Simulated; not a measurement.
EuZn2P2:

```
Eu Zn P
1.0
     4.06419    0.00000    0.00000
    -2.03209    3.51969    0.00000
     0.00000    0.00000    6.91073
Eu Zn P
1 2 2
Direct
  0.00000 0.00000 0.00000
  0.33333 0.66667 0.63406
  0.66667 0.33333 0.36594
  0.33333 0.66667 0.27023
  0.66667 0.33333 0.72977
```

The cell is a database's computed one.

| Property | Result |
| --- | --- |
| Program | unnamed code |
| Task | relaxation of cell and atoms |
| Functional | rPW86-PBE |
| Potentials or basis | built-in PAW |
| Cutoff | 420 eV (not typed: the program's choice for these potentials) |
| k mesh | 8 × 8 × 4 |
| Occupations | fermi-dirac, width 0.05 eV |
| Spin | collinear spin, ferromagnetic start |
| Starting moments | [7.0, 0.0, 0.0, 0.0, 0.0] μB |

At the start: volume 19.77 Å³/atom.

Question: How do energy, volume and symmetry change on relaxing?

Answer: It ends after 6 steps and the volume is 20.89 Å³/atom (+5.7 %); space group P-3m1 (No. 164, to 0.05 Å); moment 6.97 μB per cell.

The path:
```csv
step,energy change (eV),largest force (eV/Å),volume (Å³)
1,0.0000,0.2446,98.86
2,-0.0592,0.2386,103.63
3,-0.0685,0.0410,104.29
4,-0.0688,0.0212,104.44
5,-0.0690,0.0012,104.46
6,-0.0715,0.0005,104.46
```

Final structure:
```
Eu Zn P
1.0
     4.15921    0.00000    0.00000
    -2.07961    3.60198    0.00000
     0.00000    0.00000    6.97266
Eu Zn P
1 2 2
Direct
  0.00000 0.00000 0.00000
  0.33333 0.66667 0.63589
  0.66667 0.33333 0.36411
  0.33333 0.66667 0.26787
  0.66667 0.33333 0.73213
```

Caveat: the plane-wave basis is chosen anew once the cell has moved, so the energies of steps on either side of that aren't comparable; a cell with one magnetic atom can't hold antiferromagnetic order, which such compounds often take; without U or exact exchange the f levels are misplaced, which can close gaps and shift moments and volumes; the PAW data sets come from PBE, with cores solved anew for the run's functional, which leaves a small shift of forces and pressure.

Timing: the rPW86-PBE cell relaxation behind this (5 atoms in its input) took 62 s of wall time on 2 threads of Arm Neoverse V1, with a peak memory of 0.55 GiB. Command: `dft run input.yaml --threads 2 --pin off --max-ram 5120MiB --backend cpu --events-out ev --progress --plain --runs-dir out`. The host was shared, so the time is rough. The program was a development build.
